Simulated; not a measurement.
# Cs across functionals

```xyz
1
Lattice="3.0190 -4.3381 0.0000 3.0190 4.3381 0.0000 -2.5749 0.0000 4.4139" Properties=species:S:1:pos:R:3 pbc="T T T"
Cs   -1.2875    0.0000    2.2069
```

The cell is the one relaxed in the Materials Project (mp-1096915), not relaxed further here; entries there can be hypothetical.

No spin–orbit coupling, which matters for the heavy atoms here.

One fixed cell is solved with several functionals by full-potential LAPW, scalar-relativistically. A positive pressure means that the functional wants a larger cell.

Settings: a Γ-centred 9×9×9 k mesh, Fermi–Dirac smearing of 0.08 eV, basis error target 1 meV/atom, no spin polarisation.

**Question.** Order the settings by the pressure that they give at this fixed cell, lowest first.
A. PBEsol
B. PBE
C. r²SCAN
D. LDA

**Answer.** D (-0.33 GPa), A (-0.11 GPa), B (0.03 GPa), C (0.14 GPa).

| setting | P (GPa) | lowest level at Γ above −25 eV, from the valence-band top or, without a gap, the Fermi level (eV) |
| --- | --- | --- |
| r²SCAN | 0.14 | -24.81 |
| LDA | -0.33 | -23.90 |
| PBEsol | -0.11 | -23.86 |
| PBE | 0.03 | -23.86 |

Run times: 4 timed runs behind this took 9.3 to 15 s of wall time each, on one thread (processor not recorded). The program was a development build.
